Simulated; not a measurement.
The system is SnSb (Stistaite).

```
Sb Sn
1.0
     2.15341    1.24327    3.57375
    -2.15341    1.24327    3.57375
     0.00000   -2.48655    3.57375
Sb Sn
1 1
Direct
  0.49448 0.49203 0.50273
  0.99315 0.99604 0.00337
```

The cell isn't the ideal one: atoms moved at random, drawn with an rms of 0.05 Å.

| Property | Result |
| --- | --- |
| Program | unnamed code |
| Task | relaxation of cell and atoms |
| Functional | PBE |
| Potentials or basis | built-in PAW earlier set |
| Cutoff | 770 eV |
| Density cutoff | 3080 eV |
| k mesh | 6 × 6 × 6 |
| Occupations | gaussian, width 0.1 eV |
| Spin | no spin polarisation |

At the start: volume 28.70 Å³/atom.

**Question.** Where does the relaxation end?

**Answer.** It ends after 5 steps and the volume is 29.59 Å³/atom (+3.1 %); space group Fm-3m (No. 225, to 0.05 Å).

Step by step:
| step | energy change (eV) | largest force (eV/Å) | volume (Å³) |
| --- | --- | --- | --- |
| 1 | 0.0000 | 0.0348 | 57.41 |
| 2 | -0.0074 | 0.0096 | 60.17 |
| 3 | -0.0101 | 0.0102 | 59.25 |
| 4 | -0.0102 | 0.0003 | 59.18 |
| 5 | -0.0102 | 0.0003 | 59.18 |

Final structure:
```
Sb Sn
1.0
     2.18657    1.26246    3.57278
    -2.18669    1.26241    3.57287
    -0.00010   -2.52489    3.57284
Sb Sn
1 1
Direct
  0.49382 0.49402 0.50304
  0.99381 0.99405 0.00305
```

Caveat: the plane-wave basis is chosen anew once the cell has moved, so the energies of steps on either side of that aren't comparable.

The PBE cell relaxation behind this (2 atoms in its input) took 2.3 min on one thread of Arm Neoverse V1, with a peak memory of 0.6 GiB. Launch command: `dft run input.yaml --threads 1 --pin off --max-ram 2560MiB --backend cpu --events-out ev --progress --plain --runs-dir out`. The host was shared with other jobs. The program was a development build.
